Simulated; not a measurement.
# Mg2Ge: the effect of functional

Crystal: Mg2Ge.

```
CELL_PARAMETERS angstrom
0.00000 3.14590 3.14590
3.14590 0.00000 3.14590
3.14590 3.14590 0.00000
ATOMIC_POSITIONS crystal
Ge 0.00000 0.00000 0.00000
Mg 0.75000 0.75000 0.75000
Mg 0.25000 0.25000 0.25000
```

The cell isn't the ideal one: volume scaled by 0.96.

Alike in all runs:

| Item | Value |
| --- | --- |
| Program | unnamed code |
| Task | single point |
| Potentials or basis | built-in PAW |
| k mesh | 7 × 7 × 7 |
| Occupations | fermi-dirac, width 0.05 eV |
| Spin | no spin polarisation |

```csv
functional,cutoff,gap on the mesh (eV),pressure (GPa)
r2SCAN,500 eV (not typed: the program's choice for these potentials),0.55,2.1
LDA,420 eV (not typed: the program's choice for these potentials),0.24,-0.2
PBEsol,420 eV (not typed: the program's choice for these potentials),?,?
```

Task: What does the run with functional PBEsol give?

Result: gap on the mesh 0.19 eV; pressure 1.9 GPa.

Caveats: odd divisions of the mesh miss points on the zone boundary, where band edges often lie, so the gap on the mesh can be too wide; the PAW data sets come from PBE, with cores solved anew for the run's functional, which leaves a small shift of forces and pressure.

A k mesh can miss the band edges.

Wall times with 3 atoms in the input: PBEsol single point, 1.6 s; LDA single point, 2 s; r2SCAN single point, 4.3 s. They ran on 2 threads of Arm Neoverse N1. Launch command: `dft run input.yaml --threads 2 --pin off --max-ram 5632MiB --backend cpu --events-out ev --progress --plain --runs-dir out`. Each time covers all that its run computed. The hosts were shared, and the program was a development build.
